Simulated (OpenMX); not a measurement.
Crystal: CsSnBr3.

```xyz
5
Lattice="5.8390 0.0000 0.0000 0.0000 5.8390 0.0000 0.0000 0.0000 5.8390" Properties=species:S:1:pos:R:3 pbc="T T T"
Cs    0.0000    0.0000    0.0000
Sn    2.9195    2.9195    2.9195
Br    0.0000    2.9195    2.9195
Br    2.9195    2.9195    0.0000
Br    2.9195    0.0000    2.9195
```

The cell is a database's computed one.

| Quantity | Value |
| --- | --- |
| Program | OpenMX 3.8.5 |
| Task | single point |
| Functional | PBE |
| Potentials or basis | OpenMX 2013 PBE set, Cs12.0-s3p2d2, Sn7.0-s3p2d2, Br7.0-s3p2d2, grid cutoff 500 Ry |
| k mesh | 5 × 5 × 5 |
| Occupations | fermi-dirac, width 0.05 eV |
| Spin | no spin polarisation |

On this cell: pressure 0.8 GPa; largest force zero by symmetry; band gap on the k mesh 1.83 eV, direct.

The same run follows on a disturbed copy (atoms moved at random, drawn with an rms of 0.05 Å):

```
CELL_PARAMETERS angstrom
5.83901 0.00000 0.00000
0.00000 5.83901 0.00000
0.00000 0.00000 5.83901
ATOMIC_POSITIONS crystal
Cs 0.99436 0.99812 0.99677
Sn 0.48792 0.49054 0.49643
Br 0.00147 0.50677 0.50518
Br 0.49808 0.50229 0.99968
Br 0.48944 0.00404 0.50775
```

Task: What changes?

Result: The energy moves by +2.1 meV/atom; pressure 0.9 GPa; largest force 0.156 eV/Å; band gap on the k mesh 1.79 eV, direct.

Forces in eV/Å, atoms in the order of the input:
```
Cs   0.002  0.004  0.006
Sn   0.104  0.111  0.033
Br  -0.125 -0.014 -0.018
Br   0.003 -0.007  0.001
Br   0.017 -0.096 -0.022
```

Caveats: spin-orbit coupling is left out, which moves the levels of the heavy elements; an odd mesh through Γ misses points on the zone boundary, where band edges often lie; the basis of atomic orbitals isn't converged, which shifts pressures, moduli and gaps.

Run times: of two timed runs behind this (PBE single point; inputs of 5 atoms), the shorter took 4.6 min of wall time and the longer 4.8 min, on one thread of Arm Neoverse V2. Launch command: `openmx CsSnBr3.dat -nt 1 > CsSnBr3.std`. The hosts were shared, so the times are rough.
